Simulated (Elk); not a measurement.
MgSe:

```xyz
4
Lattice="4.2215 0.0000 0.0000 -2.1107 3.6559 0.0000 0.0000 0.0000 6.8167" Properties=species:S:1:pos:R:3 pbc="T T T"
Se    0.0000    2.4373    2.5678
Se    2.1107    1.2186    5.9761
Mg    0.0000    2.4373    6.8052
Mg    2.1107    1.2186    3.3969
```

The cell comes from a database or a generator and needn't be the stable form of this composition.

Base run:

| Quantity | Value |
| --- | --- |
| Program | Elk 11.2.3 (patched build) |
| Functional | TB-mBJ |
| Potentials or basis | APW+lo |
| rgkmax | 8 |
| k mesh | 7 × 7 × 4 |
| Occupations | fermi-dirac, width 0.05 eV |
| Spin | no spin polarisation |

Its results: band gap on the k mesh 4.12 eV, direct.

Q: The run is repeated on the same cell with these changes: functional from TB-mBJ to PBEsol. What comes out?

A: Band gap on the k mesh 2.52 eV, direct.

Caveats: this is a model potential without an energy functional, so only levels have meaning (some runs).

Wall times with 4 atoms in the input: PBEsol band structure, 66 s; TB-mBJ band structure, 5.4 min. They ran on 4 threads of AMD EPYC 7R13 (Zen 3). Launch command: `OMP_NUM_THREADS=4 elk`. This isn't a like-for-like benchmark. The hosts were shared, so the times are rough.
